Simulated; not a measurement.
Relaxation of Al4Ga4HN8

The calculation used an electronic-structure code, DFT PBE, scalar-relativistic, plane waves, PAW. (420 eV cutoff, 2×2×2 k-mesh, shifted by half a step, Gaussian smearing of 0.02 eV, no spin polarisation)

What was changed: H interstitial, charge +1, atoms relaxed.

In a supercell of 17 atoms the defect feels its periodic images.

Spin polarisation was left out.

Command:

```bash
dft run input.yaml --threads 4 --pin off --max-ram 10240MiB --backend cpu --events-out ev --progress --plain --runs-dir out
```

Input:

```yaml
crystal:
  lattice:
    - [1.5861104024, -2.7472238034, 5.1427755738]
    - [1.5861104024, -2.7472238034, -5.1427755738]
    - [3.1722208049, 5.4944476068, 0.0]
  atoms:
    - { symbol: Al, position: [0.9996476936, 0.0003523064, 0.5] }
    - { symbol: Al, position: [0.4996476936, 0.5003523064, 0.5] }
    - { symbol: Al, position: [0.9996476936, 0.0003523064, 0.0] }
    - { symbol: Al, position: [0.4996476936, 0.5003523064, 0.0] }
    - { symbol: Ga, position: [0.9153021889, 0.4180311444, 0.3333333333] }
    - { symbol: Ga, position: [0.4153021889, 0.9180311444, 0.3333333333] }
    - { symbol: Ga, position: [0.9153021889, 0.4180311444, 0.8333333333] }
    - { symbol: Ga, position: [0.4153021889, 0.9180311444, 0.8333333333] }
    - { symbol: "N", position: [0.7224983818, 0.6108349515, 0.3333333333] }
    - { symbol: "N", position: [0.2224983818, 0.1108349515, 0.3333333333] }
    - { symbol: "N", position: [0.7224983818, 0.6108349515, 0.8333333333] }
    - { symbol: "N", position: [0.2224983818, 0.1108349515, 0.8333333333] }
    - { symbol: "N", position: [0.814085074, 0.185914926, 0.5] }
    - { symbol: "N", position: [0.314085074, 0.685914926, 0.5] }
    - { symbol: "N", position: [0.814085074, 0.185914926, 0.0] }
    - { symbol: "N", position: [0.314085074, 0.685914926, 0.0] }
    - { symbol: H, position: [0.9988000039, 0.6812203552, 0.1567989703] }
total_charge: 1
basis:
  ecutwfc: 420
  xc_grid: 2
kpoints:
  mp_grid: { grid: [2, 2, 2], shift: [0.5, 0.5, 0.5] }
hamiltonian:
  xc: pbe
scf:
  occupations: { method: gaussian, width: 0.02 }
output:
  forces: true
  stress: false
  eigenvalues: true
  write_density: true
  write_potential: true
  elf: true
  volumetric_format: npy
relax:
  adjacent_minimum: "off"
  f_tol: 0.02
  max_steps: 60
```

F is the free energy.

At step 8 the energy rises: a step can overshoot before the optimiser corrects it.

Steps:

```csv
step,F − F(1) (eV),largest force component (eV/Å)
1,0.0000,0.874
2,-0.3530,1.198
3,-0.7339,1.326
4,-1.1158,1.194
5,-1.5644,1.259
6,-2.0475,1.670
7,-2.3183,1.089
8,-2.2683,2.467
9,-2.4277,0.344
10,-2.4692,0.180
11,-2.4962,0.242
12,-2.5039,0.079
13,-2.5074,0.057
14,-2.5085,0.105
15,-2.4968,1.081
16,-2.5118,0.353
17,-2.5249,0.195
18,-2.5368,0.511
19,-2.5382,0.868
20,-2.5579,0.170
21,-2.5700,0.149
22,-2.5816,0.615
23,-2.6053,0.186
24,-2.6074,0.027
25,-2.6075,0.003
```

Relaxed structure:

```
CELL_PARAMETERS angstrom
1.58611 -2.74722 5.14278
1.58611 -2.74722 -5.14278
3.17222 5.49445 0.00000
ATOMIC_POSITIONS crystal
Al 0.01229 0.00437 0.51531
Al 0.49204 0.51686 0.50755
Al 0.01467 0.00922 0.03018
Al 0.52233 0.51685 0.03017
Ga 0.92372 0.43169 0.35965
Ga 0.42931 0.93727 0.35964
Ga 0.99243 0.37407 0.86515
Ga 0.42397 0.93172 0.85434
N 0.73266 0.62170 0.35756
N 0.23721 0.12625 0.35756
N 0.71370 0.63337 0.84569
N 0.22909 0.13120 0.85893
N 0.82804 0.19439 0.52107
N 0.31649 0.70537 0.52051
N 0.82267 0.19113 0.03012
N 0.34035 0.70879 0.03011
H 0.77398 0.50753 0.77992
```

The run converged. It took 62 s on 4 threads of Arm Neoverse V1, on a shared host, peak memory 0.56 GiB.